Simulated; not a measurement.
# HCl: the band gap up the ladder of functionals

The task here is to estimate one member of a computed series from the others.

Program: an electronic-structure code. PAW datasets, plane waves. (Simulation; spin polarisation is off.)

## The system as given

The cell was relaxed beforehand with r2SCAN+rVV10.

The symmetry is Cmc2_1 (No. 36, orthorhombic); conventional cell a = 5.746 Å, b = 4.899 Å, c = 5.120 Å, 18.01 Å³ an atom. H has 1 Cl at 1.31 Å; Cl has 1 H at 1.31 Å.

Structure file:

```xyz
4
Lattice="2.8728 -2.4494 0.0000 2.8728 2.4494 0.0000 0.0000 0.0000 5.1202" Properties=species:S:1:pos:R:3 pbc="T T T"
H     2.8728   -2.1398    0.9044
H     2.8728    2.1398    3.4646
Cl    2.8728   -1.2322   -0.0340
Cl    2.8728    1.2322    2.5261
```

The first run:

input.yaml reads:

```yaml
crystal:
  lattice:
    - [2.8727582878, -2.4493859031, 0.0]
    - [2.8727582878, 2.4493859031, 0.0]
    - [0.0, 0.0, 5.1202473692]
  atoms:
    - { symbol: H, position: [0.9368068079, 0.0631931921, 0.1766409228] }
    - { symbol: H, position: [0.0631931921, 0.9368068079, 0.6766409228] }
    - { symbol: Cl, position: [0.7515255139, 0.2484744861, -0.0066409228] }
    - { symbol: Cl, position: [0.2484744861, 0.7515255139, 0.4933590772] }
kpoints:
  mp_grid: { grid: [8, 8, 6] }
  band_path:
    path:
      - [[0.0, 0.0, 0.0], [0.5, 0.5, 8.832042337774e-33], [0.5682575977384, 0.4317424022616, 2.527038315981e-19]]
      - [[0.4317424022616, -0.4317424022616, 1.598400221072e-18], [0.0, 0.0, 0.0], [-2.705269056506e-36, -5.311060278554e-36, -0.5], [0.4317424022616, -0.4317424022616, -0.5]]
      - [[0.5682575977384, 0.4317424022616, -0.5], [0.5, 0.5, -0.5], [0.5, 0.5, 8.832042337774e-33]]
      - [[0.0, 0.0, 0.0], [0.5, -4.740041451618e-17, 9.255520263352e-19], [0.5, -4.71861033118e-17, -0.5], [-2.705269056506e-36, -5.311060278554e-36, -0.5], [0.5, 0.5, -0.5]]
    npoints: 10
hamiltonian:
  xc: pbe
scf:
  occupations: { method: fermi_dirac, width: 0.02 }
  n_extra_bands: 5
output:
  forces: true
  stress: true
  eigenvalues: true
```

On the command line:

```console
$ dft run input.yaml --threads 2 --pin off --max-ram 2211MiB --backend cpu --events-out ev --progress --plain --runs-dir out
```

Among the steps run: PBE band path; r2SCAN; Single point with HSE06; PBE0 at the same geometry; LDA at the same geometry; G0W0 on PBE; One-shot GW from PBE; DDH-PBE0 at the same geometry; Single point with Hartree-Fock; r2SCAN0.

One of the session's tables, all rows but one given; the rest of the session is left out.

| level | gap (eV) |
| --- | --- |
| PBE | 5.79 |
| r2SCAN | 6.44 |
| HSE06 | 7.27 |
| PBE0 | 8.02 |
| LDA | 5.34 |
| G0W0@PBE (215 empty bands) | ? |
| G0W0@PBE (533 empty bands) | 8.88 |
| DDH-PBE0 | 9.42 |
| Hartree-Fock | 14.70 |
| r2SCAN0 | 8.37 |

Estimate the missing values for G0W0@PBE (215 empty bands).

The run gave: gap (eV): 8.76. In the column «gap (eV)» it lies between r2SCAN0 (8.37) and G0W0@PBE (533 empty bands) (8.88).

Meshes: PBE 8×8×6, r2SCAN 8×8×6, HSE06 6×6×4, PBE0 6×6×4, LDA 8×8×6, DDH-PBE0 6×6×4, Hartree-Fock 6×6×4, r2SCAN0 6×6×4

PBE reaches 65 % of the G0W0@PBE value, and r2SCAN 73 %. PBE0 lies 0.75 eV above HSE06, which differs from it by screening the long-range exchange. Hartree-Fock lies above G0W0@PBE by 5.8 eV. No extrapolation in bands, cutoff or mesh was made for G0W0.

Caveats from the session: Warnings in the runs' records: stress exchange threshold loose, stress scf threshold loose.

Run times: 10 timed runs behind this (inputs of 4 atoms) took 5.8 s to 21 min of wall time each (median 88 s), on 2 threads of Arm Neoverse V1. Among them: LDA single point, 5.8 s; PBE band structure, 7.6 s; r2SCAN single point, 14 s; PBE0 single point, 82 s; HSE06 single point, 84 s; r2SCAN0 single point, 2.1 min. Each time covers all that its run computed. The hosts were shared, so the times are rough. The program was a development build.
